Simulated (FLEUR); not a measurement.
# Ti (P6/mmm) in FLEUR: a series of runs

The runs below take Ti through band structure, equation of state, with LDA.

Program: FLEUR MaX-R8.1 (later development tree). These are calculated values, not measurements. Logs are shortened: lines on timing, memory, paths and dates and some standing lists are left out, and cuts for length are marked.

**1. The structure**

The structure is hexagonal, space group P6/mmm (No. 191). Conventional cell: a = 4.567 Å, b = 4.567 Å, c = 2.826 Å, α = 90.00°, β = 90.00°, γ = 120.00°. Ti (site symmetry -6m2) is surrounded by 11 Ti at 2.64 to 2.99 Å. Ti (site symmetry 6/mmm) is surrounded by 14 Ti at 2.83 to 2.99 Å.

This isn't the form of Ti at room conditions, which is hcp.

**2. Band structure, LDA**

Input file inp.xml:

```xml
<?xml version="1.0" encoding="UTF-8" standalone="no"?>
<fleurInput fleurInputVersion="0.39">
   <comment>
      Ti                                                                                                  
   </comment>
   <calculationSetup>
      <cutoffs Kmax="4.24" Gmax="13.2" GmaxXC="13.2" numbands="0"/>
      <scfLoop itmax="60" minDistance="0.00001" maxIterBroyd="15" imix="Anderson" alpha="0.05" precondParam="0.0" spinf="2.0" sdNocoIR="T"/>
      <coreElectrons ctail="T" frcor="F" kcrel="0" coretail_lmax="0"/>
      <xcFunctional name="vwn" relativisticCorrections="F"/>
      <magnetism jspins="1"/>
      <soc l_soc="F" theta="0.0" phi="0.0" spav="F"/>
      <expertModes spex="0" secvar="F"/>
      <geometryOptimization l_f="F" forcealpha="1.0" forcemix="BFGS" epsdisp="0.00001" epsforce="0.00001"/>
      <ldaU l_linMix="F" mixParam="0.05" spinf="1.0"/>
   </calculationSetup>
   <cell>
      <bzIntegration valenceElectrons="36.0" mode="hist" fermiSmearingEnergy="0.00183747">
         <kPointListSelection listName="default-1"/>
         <!-- k-points included here -->
         <xi:include xmlns:xi="http://www.w3.org/2001/XInclude" href="kpts.xml"> </xi:include>
      </bzIntegration>
      <!-- symmetry operations included here -->
      <xi:include xmlns:xi="http://www.w3.org/2001/XInclude" href="sym.xml"> </xi:include>
      <bulkLattice scale="1.0">
         <bravaisMatrix>
            <row-1>    8.6310875382253194     0.0000000000000000     0.0000000000000000</row-1>
            <row-2>   -4.3155437691126597     7.4747410703805031     0.0000000000000000</row-2>
            <row-3>    0.0000000000000000     0.0000000000000000     5.3408276315200558</row-3>
         </bravaisMatrix>
      </bulkLattice>
   </cell>
   <atomSpecies>
      <species name="Titanium (Ti)" element="Ti" atomicNumber="22">
         <mtSphere radius="2.31" gridPoints="763" logIncrement="0.016"/>
         <atomicCutoffs lmax="9" lnonsphr="7"/>
         <electronConfig flipSpins="F">
            <coreConfig>(1s1/2) (2s1/2) (2p1/2) (2p3/2)</coreConfig>
            <valenceConfig>(3s1/2) (3p1/2) (3p3/2) (4s1/2) (3d3/2) (3d5/2)</valenceConfig>
            <stateOccupation state="(3d3/2)" spinUp="0.400000" spinDown="0.400000"/>
            <stateOccupation state="(3d5/2)" spinUp="0.600000" spinDown="0.600000"/>
         </electronConfig>
         <energyParameters s="4" p="4" d="3" f="4"/>
         <lo type="SCLO" l="0" n="3" eDeriv="0"/>
         <lo type="SCLO" l="1" n="3" eDeriv="0"/>
         <lo type="SCLO" l="1" n="3" eDeriv="1"/>
         <lo type="SCLO" l="2" n="3" eDeriv="2"/>
         <lo type="SCLO" l="3" n="4" eDeriv="2"/>
      </species>
   </atomSpecies>
   <atomGroups>
      <atomGroup species="Titanium (Ti)">
         <relPos label="                   1">-1.000/3.000 1.000/3.000 1.000/2.000</relPos>
         <relPos label="                   2">1.000/3.000 -1.000/3.000 1.000/2.000</relPos>
         <force calculate="T" relaxXYZ="TTT"/>
      </atomGroup>
      <atomGroup species="Titanium (Ti)">
         <relPos label="                   3">.0000000000 .0000000000 .0000000000</relPos>
         <force calculate="T" relaxXYZ="TTT"/>
      </atomGroup>
   </atomGroups>
   <output dos="F" band="F" slice="F">
      <checks vchk="F" cdinf="F"/>
      <bandDOS minEnergy="-.5*Htr" maxEnergy="0.5*Htr" sigma="0.015" storeEVData="T"/>
      <vacuumDOS vacdos="F" integ="F" star="F" nstars="0" locx1="0.0" locy1="0.0" locx2="0.0" locy2="0.0" nstm="0" tworkf="0.0"/>
      <unfoldingBand unfoldBand="F" supercellX="1" supercellY="1" supercellZ="1"/>
      <plotting iplot="0" polar="F">
         <plot TwoD="T" vec1="  1.0  0.0  0.0" vec2="  0.0  1.0  0.0" vec3="  0.0  0.0  1.0" zero="  0.0  0.0  0.0" file="plot"/>
      </plotting>
      <chargeDensitySlicing numkpt="0" minEigenval="0.0" maxEigenval="0.0" nnne="0" pallst="F"/>
      <specialOutput eonly="F"/>
      <moessbauerParams electricFieldGradient="T" isomerShift="T" coreHyperfine="T" valenceHyperfine="T"/>
      <magneticCircularDichroism mcd="F" energyLo="-10.0" energyUp="0.0"/>
   </output>
  <!-- We include the file relax.xml here to enable relaxations (see documentation) -->
  <xi:include xmlns:xi="http://www.w3.org/2001/XInclude" href="relax.xml"> <xi:fallback/> </xi:include>
</fleurInput>
```

Input file crystal.txt:

```
Ti
&input cartesian=F /
4.5673748306  0.0000000000  0.0000000000
-2.2836874153  3.9554626319  0.0000000000
0.0000000000  0.0000000000  2.8262442700
1.8897261246
1.0 1.0 1.0

3
22 0.6666666667  0.3333333333  0.5000000000
22 0.3333333333  0.6666666667  0.5000000000
22 0.0000000000  0.0000000000  0.0000000000

&kpt div1=7 div2=7 div3=9 gamma=T /
```

Input file inp.xml (bands):

```
<?xml version="1.0" encoding="UTF-8" standalone="no"?>
<fleurInput fleurInputVersion="0.39">
   <comment>
      Ti                                                                                                  
   </comment>
   <calculationSetup>
      <cutoffs Kmax="4.24" Gmax="13.2" GmaxXC="13.2" numbands="0"/>
      <scfLoop itmax="60" minDistance="0.00001" maxIterBroyd="15" imix="Anderson" alpha="0.05" precondParam="0.0" spinf="2.0" sdNocoIR="T"/>
      <coreElectrons ctail="T" frcor="F" kcrel="0" coretail_lmax="0"/>
      <xcFunctional name="vwn" relativisticCorrections="F"/>
      <magnetism jspins="1"/>
      <soc l_soc="F" theta="0.0" phi="0.0" spav="F"/>
      <expertModes spex="0" secvar="F"/>
      <geometryOptimization l_f="F" forcealpha="1.0" forcemix="BFGS" epsdisp="0.00001" epsforce="0.00001"/>
      <ldaU l_linMix="F" mixParam="0.05" spinf="1.0"/>
   </calculationSetup>
   <cell>
      <bzIntegration valenceElectrons="36.0" mode="hist" fermiSmearingEnergy="0.00183747">
         <kPointListSelection listName="path-1"/>
         <!-- k-points included here -->
         <xi:include xmlns:xi="http://www.w3.org/2001/XInclude" href="kpts.xml"> </xi:include>
      </bzIntegration>
      <!-- symmetry operations included here -->
      <xi:include xmlns:xi="http://www.w3.org/2001/XInclude" href="sym.xml"> </xi:include>
      <bulkLattice scale="1.0">
         <bravaisMatrix>
            <row-1>    8.6310875382253194     0.0000000000000000     0.0000000000000000</row-1>
            <row-2>   -4.3155437691126597     7.4747410703805031     0.0000000000000000</row-2>
            <row-3>    0.0000000000000000     0.0000000000000000     5.3408276315200558</row-3>
         </bravaisMatrix>
      </bulkLattice>
   </cell>
   <atomSpecies>
      <species name="Titanium (Ti)" element="Ti" atomicNumber="22">
         <mtSphere radius="2.31" gridPoints="763" logIncrement="0.016"/>
         <atomicCutoffs lmax="9" lnonsphr="7"/>
         <electronConfig flipSpins="F">
            <coreConfig>(1s1/2) (2s1/2) (2p1/2) (2p3/2)</coreConfig>
            <valenceConfig>(3s1/2) (3p1/2) (3p3/2) (4s1/2) (3d3/2) (3d5/2)</valenceConfig>
            <stateOccupation state="(3d3/2)" spinUp="0.400000" spinDown="0.400000"/>
            <stateOccupation state="(3d5/2)" spinUp="0.600000" spinDown="0.600000"/>
         </electronConfig>
         <energyParameters s="4" p="4" d="3" f="4"/>
         <lo type="SCLO" l="0" n="3" eDeriv="0"/>
         <lo type="SCLO" l="1" n="3" eDeriv="0"/>
         <lo type="SCLO" l="1" n="3" eDeriv="1"/>
         <lo type="SCLO" l="2" n="3" eDeriv="2"/>
         <lo type="SCLO" l="3" n="4" eDeriv="2"/>
      </species>
   </atomSpecies>
   <atomGroups>
      <atomGroup species="Titanium (Ti)">
         <relPos label="                   1">-1.000/3.000 1.000/3.000 1.000/2.000</relPos>
         <relPos label="                   2">1.000/3.000 -1.000/3.000 1.000/2.000</relPos>
         <force calculate="T" relaxXYZ="TTT"/>
      </atomGroup>
      <atomGroup species="Titanium (Ti)">
         <relPos label="                   3">.0000000000 .0000000000 .0000000000</relPos>
         <force calculate="T" relaxXYZ="TTT"/>
      </atomGroup>
   </atomGroups>
   <output dos="F" band="T" slice="F">
      <checks vchk="F" cdinf="F"/>
      <bandDOS minEnergy="-.5*Htr" maxEnergy="0.5*Htr" sigma="0.015" storeEVData="T"/>
      <vacuumDOS vacdos="F" integ="F" star="F" nstars="0" locx1="0.0" locy1="0.0" locx2="0.0" locy2="0.0" nstm="0" tworkf="0.0"/>
      <unfoldingBand unfoldBand="F" supercellX="1" supercellY="1" supercellZ="1"/>
      <plotting iplot="0" polar="F">
         <plot TwoD="T" vec1="  1.0  0.0  0.0" vec2="  0.0  1.0  0.0" vec3="  0.0  0.0  1.0" zero="  0.0  0.0  0.0" file="plot"/>
      </plotting>
      <chargeDensitySlicing numkpt="0" minEigenval="0.0" maxEigenval="0.0" nnne="0" pallst="F"/>
      <specialOutput eonly="F"/>
      <moessbauerParams electricFieldGradient="T" isomerShift="T" coreHyperfine="T" valenceHyperfine="T"/>
      <magneticCircularDichroism mcd="F" energyLo="-10.0" energyUp="0.0"/>
   </output>
  <!-- We include the file relax.xml here to enable relaxations (see documentation) -->
  <xi:include xmlns:xi="http://www.w3.org/2001/XInclude" href="relax.xml"> <xi:fallback/> </xi:include>
</fleurInput>
```

Potentials or basis: all-electron, FLAPW.

Launch:

```sh
$ inpgen -f crystal.txt -profile fastHighL
$ # inp.xml edited to the form shown
$ fleur_MPI
$ fleur_MPI   # second run, on inp.xml (bands)
```

What it wrote:

```text
Welcome to FLEUR        (www.flapw.de)
      MaX-Release 8.1          (www.max-centre.eu)

 ========== k-point set info ==========
 Selected k-point list: default-1
 k-point list type: mesh
 7 x 7 x 9
 Number of k points: 40

 ------------Calculation Setup---------------------------
 Number of MPI-tasks      :            1
 Number of PE/node        :            1
 Number of OMP-threads    :            1
 Most efficient MPI parallelization for:
           1           2           4           5           8          10          20          40
 Additional eigenvalue parallelization possible
 Number of basis functions:          557
 Approximate size of matrices (H+S) per k-point:         0.005 GB
 --------------------------------------------------------
 Iteration:     1   Distance:       8.26150362 me/bohr^3
 Iteration:     2   Distance:       6.98739150 me/bohr^3
 Iteration:     3   Distance:       4.72170324 me/bohr^3
 Iteration:     4   Distance:       2.75645827 me/bohr^3
 Iteration:     5   Distance:       2.20796834 me/bohr^3
 Iteration:     6   Distance:       0.65477075 me/bohr^3
 Iteration:     7   Distance:       1.12724562 me/bohr^3
 Iteration:     8   Distance:       0.49256879 me/bohr^3
 Iteration:     9   Distance:       0.12161907 me/bohr^3
 Iteration:    10   Distance:       0.01930083 me/bohr^3
 Iteration:    11   Distance:       0.01353803 me/bohr^3
 Iteration:    12   Distance:       0.00617369 me/bohr^3
 Iteration:    13   Distance:       0.00262594 me/bohr^3
 Iteration:    14   Distance:       0.00030430 me/bohr^3
 Iteration:    15   Distance:       0.00050509 me/bohr^3
 Iteration:    16   Distance:       0.00023604 me/bohr^3
 Iteration:    17   Distance:       0.00017195 me/bohr^3
 Iteration:    18   Distance:       0.00006267 me/bohr^3
 Iteration:    19   Distance:       0.00001152 me/bohr^3
 Iteration:    20   Distance:       0.00000192 me/bohr^3

 ********************************************************************
 Run finished successfully
 Stop message:
   all done
 ********************************************************************
```

Wall time 77 s (1 thread of Arm Neoverse V1, shared host); peak memory 0.06 GiB.

Results:

| Item | Value |
| --- | --- |
| Free energy | -69553.6144 eV |
| Band gap along the path | none (metal or under the smearing width) |
| Valence electrons inside the program's atomic spheres | Ti 10.25, 10.13 (radii Ti 2.31 bohr) |

Levels at the corners of the path, in eV from the Fermi level:
```
point  band 16  band 17  band 18  band 19  band 20  band 21
    Γ    -0.69    -0.57    -0.57    -0.04     0.66     1.27
    M    -0.42    -0.42    -0.36     0.05     0.52     1.02
    K    -0.31    -0.31    -0.09     0.09     0.42     0.42
    Γ    -0.69    -0.57    -0.57    -0.04     0.66     1.27
    A    -1.65    -1.62    -1.62     1.05     1.05     1.24
    L    -1.17    -0.63    -0.62     0.33     0.80     0.99
    H    -1.08    -1.08    -0.94     0.65     0.65     0.77
    A    -1.65    -1.62    -1.62     1.05     1.05     1.24
    L    -1.17    -0.63    -0.62     0.33     0.80     0.99
    M    -0.42    -0.42    -0.36     0.05     0.52     1.02
    K    -0.31    -0.31    -0.09     0.09     0.42     0.42
    H    -1.08    -1.08    -0.94     0.65     0.65     0.77
```

Core levels (eV from the Fermi level):
| atom | levels |
| --- | --- |
| 1 Ti | 1s1/2 -4848.9, 2s1/2 -529.0, 2p1/2 -441.4, 2p3/2 -435.6 |
| 2 Ti | 1s1/2 -4848.9, 2s1/2 -529.0, 2p1/2 -441.4, 2p3/2 -435.6 |
| 3 Ti | 1s1/2 -4849.2, 2s1/2 -529.5, 2p1/2 -441.8, 2p3/2 -436.1 |

**3. Equation of state, LDA, 16.00 Å³/atom (volume scaled by 0.94)**

Changes to inp.xml since step 2:

```diff
@@ -6,3 +6,3 @@
    <calculationSetup>
-      <cutoffs Kmax="4.24" Gmax="13.2" GmaxXC="13.2" numbands="0"/>
+      <cutoffs Kmax="4.38" Gmax="13.6" GmaxXC="13.6" numbands="0"/>
       <scfLoop itmax="60" minDistance="0.00001" maxIterBroyd="15" imix="Anderson" alpha="0.05" precondParam="0.0" spinf="2.0" sdNocoIR="T"/>
@@ -24,3 +24,3 @@
       <xi:include xmlns:xi="http://www.w3.org/2001/XInclude" href="sym.xml"> </xi:include>
-      <bulkLattice scale="1.0">
+      <bulkLattice scale="0.9795861087">
          <bravaisMatrix>
@@ -34,3 +34,3 @@
       <species name="Titanium (Ti)" element="Ti" atomicNumber="22">
-         <mtSphere radius="2.31" gridPoints="763" logIncrement="0.016"/>
+         <mtSphere radius="2.24" gridPoints="763" logIncrement="0.016"/>
          <atomicCutoffs lmax="9" lnonsphr="7"/>
```

Potentials or basis: all-electron, FLAPW.

Launch:

```sh
$ inpgen -f crystal.txt -profile fastHighL
$ # inp.xml edited to the form shown
$ fleur_MPI
```

Wall time 78 s (1 thread of Arm Neoverse V1, shared host); peak memory 0.08 GiB.

Results (log left out):

| Quantity | Value |
| --- | --- |
| Free energy | -69553.7079 eV |
| Band gap on the k mesh | none (metal or under the smearing width) |
| Valence electrons inside the program's atomic spheres | Ti 10.17, 10.05 (radii Ti 2.24 bohr) |

**4. Equation of state, LDA, 16.34 Å³/atom (volume scaled by 0.96)**

Changes to inp.xml since step 3:

```diff
@@ -24,3 +24,3 @@
       <xi:include xmlns:xi="http://www.w3.org/2001/XInclude" href="sym.xml"> </xi:include>
-      <bulkLattice scale="0.9795861087">
+      <bulkLattice scale="0.9864848297">
          <bravaisMatrix>
```

Launch:

```sh
$ inpgen -f crystal.txt -profile fastHighL
$ # inp.xml edited to the form shown
$ fleur_MPI
```

It took 80 s on 1 thread of Arm Neoverse V1, shared host; peak memory 0.08 GiB.

Results (log left out):

* Free energy: -69553.6915 eV
* Band gap on the k mesh: none (metal or under the smearing width)
* Valence electrons inside the program's atomic spheres: Ti 10.14, 10.03 (radii Ti 2.24 bohr)

**5. Equation of state, LDA, 17.02 Å³/atom**

Changes to inp.xml since step 4:

```diff
@@ -24,3 +24,3 @@
       <xi:include xmlns:xi="http://www.w3.org/2001/XInclude" href="sym.xml"> </xi:include>
-      <bulkLattice scale="0.9864848297">
+      <bulkLattice scale="1.0000000000">
          <bravaisMatrix>
```

Launch:

```sh
$ inpgen -f crystal.txt -profile fastHighL
$ # inp.xml edited to the form shown
$ fleur_MPI
```

It took 87 s on 1 thread of Arm Neoverse V1, shared host; peak memory 0.09 GiB.

Results (log left out):

| Property | Result |
| --- | --- |
| Free energy | -69553.6145 eV |
| Band gap on the k mesh | none (metal or under the smearing width) |
| Valence electrons inside the program's atomic spheres | Ti 10.10, 9.99 (radii Ti 2.24 bohr) |

**6. Equation of state, LDA, 17.70 Å³/atom (volume scaled by 1.04)**

Changes to inp.xml since step 5:

```diff
@@ -24,3 +24,3 @@
       <xi:include xmlns:xi="http://www.w3.org/2001/XInclude" href="sym.xml"> </xi:include>
-      <bulkLattice scale="1.0000000000">
+      <bulkLattice scale="1.0131594038">
          <bravaisMatrix>
```

Potentials or basis: all-electron, FLAPW.

Launch:

```sh
$ inpgen -f crystal.txt -profile fastHighL
$ # inp.xml edited to the form shown
$ fleur_MPI
```

It took 91 s on 1 thread of Arm Neoverse V1, shared host; peak memory 0.09 GiB.

Results (log left out):

```
Free energy                                           : -69553.4872 eV
Band gap on the k mesh                                : none (metal or under the smearing width)
Valence electrons inside the program's atomic spheres : Ti 10.06, 9.95 (radii Ti 2.24 bohr)
```

**7. Equation of state, LDA, 18.04 Å³/atom (volume scaled by 1.06)**

Changes to inp.xml since step 6:

```diff
@@ -24,3 +24,3 @@
       <xi:include xmlns:xi="http://www.w3.org/2001/XInclude" href="sym.xml"> </xi:include>
-      <bulkLattice scale="1.0131594038">
+      <bulkLattice scale="1.0196128224">
          <bravaisMatrix>
```

Launch:

```sh
$ inpgen -f crystal.txt -profile fastHighL
$ # inp.xml edited to the form shown
$ fleur_MPI
```

It took 94 s on 1 thread of Arm Neoverse V1, shared host; peak memory 0.09 GiB.

Results (log left out):

```
Free energy                                           : -69553.4076 eV
Band gap on the k mesh                                : none (metal or under the smearing width)
Valence electrons inside the program's atomic spheres : Ti 10.05, 9.94 (radii Ti 2.24 bohr)
```

**8. Equation of state, LDA**

No new run: the results of the series are fitted here.

Results:

- Equilibrium volume: 15.84 Å³/atom (rough: see the caveat)
- Bulk modulus at fixed shape and positions: 129 GPa (rough)

Energy against volume, from the lowest point:
```
volume (Å³/atom)  energy (meV/atom)
          15.999               0.00
          16.339               5.47
          17.020              31.15
          17.701              73.58
          18.041             100.10
```

Caveat: the minimum lies near or beyond the end of the volumes run; the cell was scaled at fixed shape and fractional positions, which overstates the stiffness of a crystal with free parameters, most of all of layers and chains.
